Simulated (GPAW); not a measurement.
Input of a GPAW 26.7.0 run:

run.py

```python
import numpy as np
from ase import Atoms
from ase.dft.bandgap import bandgap
from ase.io import write
from gpaw import GPAW, PW
from gpaw.response.df import DielectricFunction

atoms = Atoms(['Cu', 'Cl'],
              cell=[[1.9171589926, 1.1068722605, 3.0685595079],
                    [-1.9171589926, 1.1068722605, 3.0685595079],
                    [0.0, -2.2137445209, 3.0685595079]],
              scaled_positions=[[0.987294, 0.987294, 0.987294],
                                [0.245706, 0.245706, 0.245706]],
              pbc=True)

calc = GPAW(mode=PW(500),
            xc='PBE',
            kpts={'size': (7, 7, 7), 'gamma': True},
            occupations={'name': 'fermi-dirac', 'width': 0.001},
            setups={'Cu': ':d,4.0'},
            nbands=19,
            convergence={'density': 1e-06},
            maxiter=150,
            txt='gpaw.txt')
atoms.calc = calc
energy = atoms.get_potential_energy()
calc.write('gs.gpw')
write('result.traj', atoms)
print(f'Energy: {energy:.6f} eV')
print('Fermi level:', round(calc.get_fermi_level(), 4), 'eV')
print(f'Gap: {bandgap(calc)[0]:.4f} eV, direct: {bandgap(calc, direct=True)[0]:.4f} eV')

for size in [(15, 15, 15)]:
    name = 'x'.join(str(n) for n in size)
    dense = calc.fixed_density(kpts={'size': size, 'gamma': True},
                               nbands=35, convergence={'bands': 29, 'eigenstates': 1e-7},
                               update_fermi_level=True, txt=f'dense-{name}.txt')
    dense.write(f'{name}.gpw', mode='all')
    df = DielectricFunction(f'{name}.gpw', frequencies=np.array([0.0]), hilbert=False, eta=0.001,
                            ecut=80, nbands=29, intraband=False, txt=f'df-{name}.txt')
    for xc in ['RPA']:
        for direction in ['x', 'y', 'z', [0, 1, 1], [1, 0, 1], [1, 1, 0]]:
            e0, e = df.get_macroscopic_dielectric_constant(xc=xc, direction=direction)
            print(f'{name} {xc} {direction}: {e0:.4f} without, {e:.4f} with local fields')
```

Potentials or basis: GPAW PAW data sets (gpaw-data 1.2.1), pw.

Run with:

```console
$ OMP_NUM_THREADS=1 python run.py
```

(1) Predict the electronic dielectric tensor (diagonal).

(2) Predict the band gap on the k mesh.

Results:

(1) 3.99, 3.99, 3.81.

(2) 1.38 eV, direct.

Caveat: the long-wavelength limit can be off by several per cent where d states take part; response on these states lacks terms of the Hamiltonian; an odd mesh through Γ misses points on the zone boundary, where band edges often lie.

A run of the GPAW calculation behind this (2 atoms in its input) took 5.1 min (wall time) on one thread of Intel Xeon at 2.5 GHz (Skylake/Cascade Lake). The host was shared with other jobs.
